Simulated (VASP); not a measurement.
# NaGdS2 (R-3m) in VASP: reference runs

Reference runs on NaGdS2: the cell as given.

All numbers are computed with VASP 6.6.1; they aren't measurements. Logs are shortened: lines on timing, memory, paths and dates and some standing lists are left out, and cuts for length are marked.

**1. Starting point**

The structure is trigonal, space group R-3m (No. 166). The conventional cell has a = 4.014 Å, b = 4.014 Å, c = 19.878 Å, α = 90.00°, β = 90.00°, γ = 120.00°. Around Gd (site symmetry -3m) lie 6 S at 2.77 Å. S (site symmetry 3m) is surrounded by 3 Gd at 2.77 Å and 3 Na at 2.93 Å. Na (site symmetry -3m) is surrounded by 6 S at 2.93 Å.

**2. Single point, PBE, collinear spin, ferromagnetic start**

File INCAR:

```
ALGO     = Normal         # electronic algorithm
EDIFF    = 1E-7           # SCF threshold, eV
ENCUT    = 520            # plane-wave cutoff, eV
GGA      = PE             # functional
ISIF     = 2              # what is computed and relaxed
ISMEAR   = -1             # smearing method
ISPIN    = 2              # spin polarisation
LASPH    = True           # aspherical terms in the spheres
LCHARG   = False          # write CHGCAR
LMAXMIX  = 6              # l up to which the mixer works
LORBIT   = 11             # projections on sites
LREAL    = False          # projectors in reciprocal space
LWAVE    = False          # write WAVECAR
MAGMOM   = 7 0 0 0        # initial moments
NBANDS   = 30             # bands
NELM     = 120            # most SCF steps
PREC     = Accurate       # precision mode
SIGMA    = 0.05           # smearing width, eV
```

File KPOINTS:

```
k-points
0
Gamma
  8 8 8
```

File POSCAR:

```
NaGdS2
1.0
    2.0069000000      1.1586842552      6.6260000000
   -2.0069000000      1.1586842552      6.6260000000
    0.0000000000     -2.3173685105      6.6260000000
Gd S Na
1 2 1
Direct
    0.5000000000      0.5000000000      0.5000000000
    0.7566800000      0.7566800000      0.7566800000
    0.2433200000      0.2433200000      0.2433200000
    0.0000000000      0.0000000000      0.0000000000
```

Potentials or basis: VASP PAW PBE potentials, release 64 (Gd, S, Na_pv).

Run with:

```bash
$ cat potpaw_PBE.64/Gd/POTCAR potpaw_PBE.64/S/POTCAR potpaw_PBE.64/Na_pv/POTCAR > POTCAR
$ mpirun -np 1 vasp_std > vasp.out
```

OUTCAR:

```text
EDIFF = 1E-7
   ENCUT = 520
   GGA = PE
   ISIF = 2
   ISMEAR = -1
   ISPIN = 2
   LASPH = True
   LORBIT = 11
   LREAL = False
   NELM = 120
   PREC = Accurate

 ion  position               nearest neighbor table
   1  0.500  0.500  0.500-   3 2.77   3 2.77   2 2.77   2 2.77   3 2.77   2 2.77
   2  0.757  0.757  0.757-   1 2.77   1 2.77   1 2.77
   3  0.243  0.243  0.243-   1 2.77   1 2.77   1 2.77
   4  0.000  0.000  0.000-

  LATTYP: Found a trigonal (rhomboedric) cell.
 ALAT       =     7.0195493312
 COS(alpha) =     0.8365206130

  Lattice vectors:

 A1 = (   2.0069000000,   1.1586842552,   6.6260000000)
 A2 = (  -2.0069000000,   1.1586842552,   6.6260000000)
 A3 = (   0.0000000000,  -2.3173685105,   6.6260000000)

Analysis of symmetry for initial positions (statically):
=====================================================================
 Subroutine PRICEL returns:
 Original cell was already a primitive cell.

 Routine SETGRP: Setting up the symmetry group for a
 trigonal (rhombohedral) supercell.

 Subroutine GETGRP returns: Found 12 space group operations
 (whereof 12 operations were pure point group operations)
 out of a pool of 12 trial point group operations.

The static configuration has the point symmetry D_3d.

Analysis of symmetry for dynamics (positions and initial velocities):
=====================================================================
 Subroutine PRICEL returns:
 Original cell was already a primitive cell.

 Routine SETGRP: Setting up the symmetry group for a
 trigonal (rhombohedral) supercell.

 Subroutine GETGRP returns: Found 12 space group operations
 (whereof 12 operations were pure point group operations)
 out of a pool of 12 trial point group operations.

The dynamic configuration has the point symmetry D_3d.

Analysis of structural, dynamic, and magnetic symmetry:
=====================================================================
 Subroutine PRICEL returns:
 Original cell was already a primitive cell.

 Routine SETGRP: Setting up the symmetry group for a
 trigonal (rhombohedral) supercell.

 Subroutine GETGRP returns: Found 12 space group operations
 (whereof 12 operations were pure point group operations)
 out of a pool of 12 trial point group operations.

The overall configuration has the point symmetry D_3d.

 Subroutine INISYM returns: Found 12 space group operations
 (whereof 12 operations are pure point group operations),
 and found     1 'primitive' translations
[... 127 lines left out ...]
   IVDW    =     0    specifies the selected vdW correction
   LEPSILON=     F    determine dielectric tensor
   LRPA    =     F    only Hartree local field effects (RPA)
 spin polarized calculation
  energy-cutoff  :      520.00
  volume of cell :       92.45
 maximum number of plane-waves:      2516
 NGX is ok and might be reduce to    54
   NGX = 27   NGY = 27   NGZ = 27

 number of electron      37.0000007 magnetization       6.9999864

 Free energy of the ion-electron system (eV)
  ---------------------------------------------------
  ext. energy  EPLUGINS =         0.00000000
  ---------------------------------------------------
  free energy    TOTEN  =       -28.65066693 eV

  energy without entropy =      -28.65066693  energy(sigma->0) =      -28.65066693

 E-fermi :   2.9567     XC(G=0):  -9.2665

 val. band max:        2.1576899665   @ k =   0.0000   0.0000   0.0000
 cond. band min:       3.9593267454   @ k =   0.5000   0.5000   0.5000
 fundamental gap:      1.8016367789
 Fermi energy:         2.9566767401

 spin component 1

 k-point     1 :       0.0000    0.0000    0.0000
  band No.  band energies     occupation
      1     -41.7354      1.00000
      2     -20.3030      1.00000
      3     -20.2957      1.00000
      4     -20.2957      1.00000
      5     -19.2020      1.00000
      6     -19.0187      1.00000
[... 781 lines left out ...]
     29       9.2009      0.00000
     30      10.5129      0.00000

 [... further k-points ...]

 spin component 2

 k-point     1 :       0.0000    0.0000    0.0000
  band No.  band energies     occupation
      1     -38.6241      1.00000
      2     -20.3032      1.00000
      3     -20.2960      1.00000
      4     -20.2960      1.00000
      5     -17.0972      1.00000
      6     -16.8332      1.00000
[... 781 lines left out ...]
     29       9.5024      0.00000
     30      10.7764      0.00000

 [... further k-points ...]

------------------------ aborting loop because EDIFF is reached ----------------------------------------

  FORCE on cell =-STRESS in cart. coord.  units (eV):
  Direction    XX          YY          ZZ          XY          YZ          ZX
  --------------------------------------------------------------------------------------
  -------------------------------------------------------------------------------------
  Total        0.4822234      0.4822234      0.4080436      0.0000000     -0.0000000      0.0000000
  in kB        8.3572870      8.3572870      7.0716969      0.0000000     -0.0000000      0.0000000
  external PRESSURE =       7.9287569 kB  Pullay stress =       0.0000000 kB

 VOLUME and BASIS-vectors are now :
 -----------------------------------------------------------------------------
  energy-cutoff  :      520.00
  volume of cell :       92.45
      direct lattice vectors                 reciprocal lattice vectors
     2.006900000  1.158684255  6.626000000     0.249140465  0.143841315  0.050306872
    -2.006900000  1.158684255  6.626000000    -0.249140465  0.143841315  0.050306872
     0.000000000 -2.317368511  6.626000000     0.000000000 -0.287682630  0.050306872

 POSITION                                       TOTAL-FORCE (eV/Angst)
 -----------------------------------------------------------------------------------
      0.00000     -0.00000      9.93900         0.000000      0.000000     -0.000000
      0.00000     -0.00000     15.04129        -0.000000     -0.000000      0.001662
      0.00000     -0.00000      4.83671        -0.000000      0.000000     -0.001662
      0.00000      0.00000      0.00000        -0.000000      0.000000     -0.000000
 -----------------------------------------------------------------------------------
    total drift:                                0.000000     -0.000000     -0.000000

  FREE ENERGIE OF THE ION-ELECTRON SYSTEM (eV)
  ---------------------------------------------------
  free  energy   TOTEN  =       -28.6506669313 eV

  energy  without entropy=      -28.6506669269  energy(sigma->0) =      -28.65066693

 total charge

# of ion       s       p       d       f       tot
--------------------------------------------------
    1        2.029   5.641   0.456   7.023  15.149
    2        1.321   2.460   0.000   0.000   3.781
    3        1.321   2.460   0.000   0.000   3.781
    4        0.046   5.980   0.000   0.000   6.026
--------------------------------------------------
tot          4.718  16.540   0.456   7.023  28.738

 magnetization (x)

# of ion       s       p       d       f       tot
--------------------------------------------------
    1       -0.005  -0.082   0.049   6.807   6.769
    2       -0.001  -0.007   0.000   0.000  -0.008
    3       -0.001  -0.007   0.000   0.000  -0.008
    4       -0.000  -0.000   0.000   0.000  -0.001
--------------------------------------------------
tot         -0.008  -0.095   0.049   6.807   6.752
```

stdout:

```text
POSCAR found type information on POSCAR GdS Na
 POSCAR found :  3 types and       4 ions
 scaLAPACK will be used
 LDA part: xc-table for (Slater+PW92), standard interpolation
 POSCAR, INCAR and KPOINTS ok, starting setup
 FFT: planning ... GRIDC
 FFT: planning ... GRID_SOFT
 FFT: planning ... GRID
 WAVECAR not read
 entering main loop
```

Run time: 56 min. Hardware: 1 thread of Intel Xeon 6975P-C (Granite Rapids), shared host; peak memory 0.73 GiB.

Results:

```yaml
Free_energy: -28.6507 eV
Pressure: 0.8 GPa
Band_gap_on_the_k_mesh: 1.80 eV, indirect (least direct gap 1.82 eV)
Net_moment: 7.00 μB per cell
Site_moments: Gd +6.77; S -0.01; Na -0.00 μB
Valence_electrons_inside_the_program's_atomic_spheres: Gd 15.15; S 3.78; Na 6.03
```

Levels at points of the mesh, in eV from the valence-band top:
Spin up:
```
           k point  band 20  band 21  band 22  band 23  band 24  band 25
(0.00, 0.00, 0.00)    -0.08     0.00     0.00     3.24     3.24     3.72
(0.50, 0.00, 0.00)    -1.74    -1.07    -0.65     2.49     5.06     5.18
(0.50, 0.50, 0.00)    -1.43    -0.79    -0.78     2.01     5.03     5.20
(0.50, 0.50, 0.50)    -1.38    -0.11    -0.11     3.28     3.28     3.44
```
Spin down:
| k point | band 13 | band 14 | band 15 | band 16 | band 17 | band 18 |
| --- | --- | --- | --- | --- | --- | --- |
| (0.00, 0.00, 0.00) | -0.52 | -0.40 | -0.40 | 1.82 | 1.91 | 1.91 |
| (0.50, 0.00, 0.00) | -1.62 | -1.11 | -0.80 | 1.85 | 1.85 | 1.89 |
| (0.50, 0.50, 0.00) | -1.32 | -0.98 | -0.93 | 1.83 | 1.85 | 1.89 |
| (0.50, 0.50, 0.50) | -1.62 | -0.49 | -0.49 | 1.80 | 1.91 | 1.91 |

Caveat: spin-orbit coupling is left out, which moves the levels of the heavy elements; a cell with one magnetic atom can't hold antiferromagnetic order, which such compounds often take; without U or exact exchange the f levels are misplaced, which can shift volumes. The state reached can hang on the start; a lower one may exist.
